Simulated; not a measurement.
Input and command of a calculation (plane waves; scalar-relativistic PAW potentials unless the input names others):

```yaml
crystal:
  lattice:
    - [3.8601906157, 0.0, 0.0]
    - [0.0, 5.459133922, 0.0]
    - [0.0, 0.0, 24.7902859235]
  atoms:
    - { symbol: In, position: [0.5, 0.5, 0.3428762389] }
    - { symbol: P, position: [0.5, 0.0, 0.3428762389] }
    - { symbol: In, position: [0.0, 0.0, 0.4207331589] }
    - { symbol: P, position: [0.0, 0.5, 0.4207331589] }
    - { symbol: In, position: [0.5, 0.5, 0.5062183649] }
    - { symbol: P, position: [0.5, 0.0, 0.5007638678] }
    - { symbol: In, position: [0.0, 0.0, 0.5728198378] }
    - { symbol: P, position: [0.0, 0.5, 0.5777915622] }
    - { symbol: "N", position: [0.1666666667, 0.6666666667, 0.6224254366] }
basis:
  ecutwfc: "400 eV"
kpoints:
  mp_grid: { grid: [4, 3, 1] }
hamiltonian:
  xc: pbesol
scf:
  occupations: { method: tetrahedron }
output:
  forces: true
  eigenvalues: true
efield:
  axis: 3
  dipole_correction: true
  ramp_width: 0.04
```

```bash
dft run input.yaml --threads 4 --pin off --max-ram 10240MiB --backend cpu --events-out ev --progress --plain --runs-dir out
```

Abridged log:
```
Warning: output.forces, output.stress, relax.cell or npt_langevin: where a Kohn–Sham band that disperses or a degenerate level is filled in part under the method tetrahedron, the forces or the stress that this run publishes need not agree with its energy (scf.occupations.method in the input reference, under Limitations); prefer a smearing scheme for the forces or the stress
Warning: basis.ecutwfc = 400 eV is below the records' recommended 420 eV, and the density's cutoff is lower with it unless basis.ecutrho_ratio is high enough to keep the records' density cutoff: compare with a run at a higher cutoff
band count auto-derived: 51 (N_el = 77.0; filled up to band 39; 48 by the electrons, moments and atoms)
Pseudopotentials: kind: paw
Pseudopotential: In, paw, valence charge 13, recommended cutoff 420 eV (normal)
Pseudopotential: P, paw, valence charge 5, recommended cutoff 420 eV (normal)
Pseudopotential: N, paw, valence charge 5, recommended cutoff 420 eV (normal)
Functional definition: PBEsol
Crystal: 9 atoms, lattice volume = 522.413 Å³
Basis set: ecut = 400 eV, 9473 PW (Γ), exchange–correlation on 54×72×324 points (8 copies of the dense FFT grid, shifted against one another)
Bands: 51, of which v1, the nominal top of the filled ones, is band 39 counted from 1 (38 counted from 0)
Symmetry: 1 space group operations
Space group: P1 (ITA 1), of the structure as read, at distance tolerance 8.1e-5 Å
k-points: 7 of 12 (time reversal used)
Initial density: superposition of atomic densities (neutral atoms: chi_scale 0, normalization atom), corrected by the library's trained network
Initial wavefunctions: pseudopotential atomic-orbital guess
Functional: x = pbesol(κ = 0.804, μ = 0.12345679), c = pbesol(β = 0.046)
SCF iter   1: F=—  HF=-25437.265511 eV  |F-HF|=—  |Δ(HF+E_count)|=         —  Δρ=5.88e-3  dr2=3.69e-1  ethr=1.77e-3  p=-0.136 e·Å  D=-4.72e-2 V/Å  ΔV_dip=1.17 eV  dr2_dipole=1.94e-2  V_vac-E_F(+/−)=5.68/4.51 eV  ⟨swp⟩=10.7  Hψ=2050  notcnv=0  defer=10
efield: sawtooth ramp at fractional position 0.9627 (placed from the atoms, in the widest stretch of the axis that holds none; the zero of the levels goes with the place), width 0.0400; the density the first Hamiltonian is built on has a dipole p = -0.136 e·Å; the dipole correction subtracts the counter field D = -4.72e-2 V/Å, which shifts the + side's vacuum level by +1.17 eV against the − side's; the planar-averaged density in the ramp window peaks in size at 2.2e-6 e/Å³
SCF iter   2: F=—  HF=-25437.232860 eV  |F-HF|=—  |Δ(HF+E_count)|=   3.27e-2  Δρ=4.33e-3  dr2=1.99e-1  ethr=4.79e-4  p=-0.136 e·Å  D=-4.72e-2 V/Å  ΔV_dip=1.17 eV  dr2_dipole=4.64e-2  V_vac-E_F(+/−)=5.78/4.61 eV  ⟨swp⟩=3.0  Hψ=775  notcnv=0  defer=30  κ⁻¹=1.0e0(r=1)
SCF iter   3: F=—  HF=-25437.337861 eV  |F-HF|=—  |Δ(HF+E_count)|=   1.05e-1  Δρ=4.34e-3  dr2=2.10e0  ethr=2.58e-4  p=-0.213 e·Å  D=-7.39e-2 V/Å  ΔV_dip=1.83 eV  dr2_dipole=8.06e-1  V_vac-E_F(+/−)=5.94/4.11 eV  ⟨swp⟩=4.3  Hψ=508  notcnv=0  defer=31  κ⁻¹=9.3e-2(r=2)
SCF iter   4: F=—  HF=-25437.217167 eV  |F-HF|=—  |Δ(HF+E_count)|=   1.21e-1  Δρ=9.57e-4  dr2=4.90e-2  ethr=2.58e-4  p=-0.134 e·Å  D=-4.64e-2 V/Å  ΔV_dip=1.15 eV  dr2_dipole=1.55e-2  V_vac-E_F(+/−)=5.73/4.57 eV  ⟨swp⟩=3.6  Hψ=513  notcnv=0  defer=31  κ⁻¹=2.5e-3(r=3)
SCF iter   5: F=—  HF=-25437.216870 eV  |F-HF|=—  |Δ(HF+E_count)|=   2.98e-4  Δρ=4.49e-4  dr2=2.90e-3  ethr=6.37e-5  p=-0.146 e·Å  D=-5.06e-2 V/Å  ΔV_dip=1.26 eV  dr2_dipole=6.38e-6  V_vac-E_F(+/−)=5.73/4.47 eV  ⟨swp⟩=3.0  Hψ=437  notcnv=0  defer=31  κ⁻¹=6.3e-4(r=4)
SCF iter   6: F=—  HF=-25437.216392 eV  |F-HF|=—  |Δ(HF+E_count)|=   4.78e-4  Δρ=2.50e-4  dr2=2.10e-3  ethr=3.77e-6  p=-0.147 e·Å  D=-5.10e-2 V/Å  ΔV_dip=1.26 eV  dr2_dipole=1.60e-4  V_vac-E_F(+/−)=5.76/4.49 eV  ⟨swp⟩=3.6  Hψ=658  notcnv=0  defer=31  κ⁻¹=1.7e-4(r=5)
SCF iter   7: F=—  HF=-25437.215756 eV  |F-HF|=—  |Δ(HF+E_count)|=   6.36e-4  Δρ=1.47e-4  dr2=3.72e-4  ethr=2.73e-6  p=-0.147 e·Å  D=-5.10e-2 V/Å  ΔV_dip=1.26 eV  dr2_dipole=6.17e-7  V_vac-E_F(+/−)=5.74/4.48 eV  ⟨swp⟩=3.1  Hψ=461  notcnv=0  defer=31  κ⁻¹=3.7e-5(r=6)
SCF iter   8: F=—  HF=-25437.216373 eV  |F-HF|=—  |Δ(HF+E_count)|=   6.17e-4  Δρ=5.84e-5  dr2=4.54e-5  ethr=4.83e-7  p=-0.147 e·Å  D=-5.11e-2 V/Å  ΔV_dip=1.27 eV  dr2_dipole=5.43e-6  V_vac-E_F(+/−)=5.75/4.48 eV  ⟨swp⟩=3.1  Hψ=570  notcnv=0  defer=31  κ⁻¹=6.2e-6(r=7)
SCF iter   9: F=—  HF=-25437.216255 eV  |F-HF|=—  |Δ(HF+E_count)|=   1.18e-4  Δρ=1.60e-5  dr2=2.31e-6  ethr=5.89e-8  p=-0.148 e·Å  D=-5.12e-2 V/Å  ΔV_dip=1.27 eV  dr2_dipole=1.49e-7  V_vac-E_F(+/−)=5.75/4.48 eV  ⟨swp⟩=3.3  Hψ=522  notcnv=0  defer=31  κ⁻¹=8.3e-7(r=8)
SCF iter  10: F=—  HF=-25437.216253 eV  |F-HF|=—  |Δ(HF+E_count)|=   1.19e-6  Δρ=6.94e-6  dr2=3.08e-7  ethr=3.00e-9  p=-0.148 e·Å  D=-5.12e-2 V/Å  ΔV_dip=1.27 eV  dr2_dipole=7.25e-9  V_vac-E_F(+/−)=5.75/4.48 eV  ⟨swp⟩=4.6  Hψ=709  notcnv=0  defer=31  κ⁻¹=1.5e-7(r=8)
SCF iter  11: F=-25437.216261 eV  HF=-25437.216261 eV  |F-HF|=6.91e-9  |Δ(HF+E_count)|=   7.53e-6  Δρ=2.38e-6  dr2=4.99e-8  ethr=1.30e-10  p=-0.148 e·Å  D=-5.13e-2 V/Å  ΔV_dip=1.27 eV  dr2_dipole=1.52e-10  V_vac-E_F(+/−)=5.75/4.48 eV  ⟨swp⟩=11.9  Hψ=1820  notcnv=0
SCF 1 converged in 11 iterations: F = -25437.216261 eV  dr2 = 4.99e-8
SCF converged after 11 iterations
Stability not checked: this state was not tested for a lower state beside it, because cold or Methfessel-Paxton smearing, or corrected tetrahedra, fill the levels in a way that the test cannot read (fill_not_monotonic; see scf.lower_state_search)
Free energy (F): -25437.216261 eV
Harris-Foulkes:  -25437.216261 eV  (|F-HF|=6.91e-9)
Internal energy: -25437.216326 eV  (E = F + TS)
E sigma→0 (E₀):  -25437.216261 eV
Entropy (-TS):   0.000065 eV (0.007 meV/atom)
Fermi energy:    -0.234105 eV
Dipole field:    D = -0.051275 V/Å  (p = -0.148032 e·Å, saw-weighted, corrected)
Work function:   Φ+ = 5.7510 eV   Φ− = 4.4798 eV
Levels:          The Fermi level and band energies are counted from a zero that moves with the ramp; work functions are not
--- Forces (eV/Å), atoms counted from 1 ---
  atom   1  In     0.01427670     0.01557079     0.59580603
  atom   2  P      0.01037310     0.01118866     0.40787028
  atom   3  In    -0.11337158    -0.01224917    -0.94324544
  atom   4  P     -0.10665700    -0.04030013    -0.03348434
  atom   5  In    -0.01016657     0.05013111    -1.12236255
  atom   6  P      0.35046571     0.01328951     0.30579280
  atom   7  In     0.29147487     0.43842031     0.83586387
  atom   8  P      0.12471844    -1.91763113    -0.02317558
  atom   9  N     -0.56111279     1.44157232    -0.02309597
```

Apart from outputs, empty bands and the relaxation, which only the reference makes, the input differs from a reference run on usual settings in kpoints.mp_grid.grid: [8, 6, 1] → [4, 3, 1]; scf.occupations.width: 0.1 → not typed; scf.occupations.method: "gaussian" → "tetrahedron"; basis.ecutwfc: 420 → "400 eV". The reference, at the same geometry, ended its own course with largest force 1.891 eV/Å (on an atom or along a direction that it held fixed), no gap on the mesh. This run converged in 11 SCF iterations with an energy at zero smearing 2.44 meV/atom above the reference's, largest force 1.922 eV/Å, no gap on the mesh. Its k mesh and cutoff are looser than usual, and the result moved.

It took 5.4 s on 4 threads of Arm Neoverse V1 (shared host), peak memory 0.82 GiB.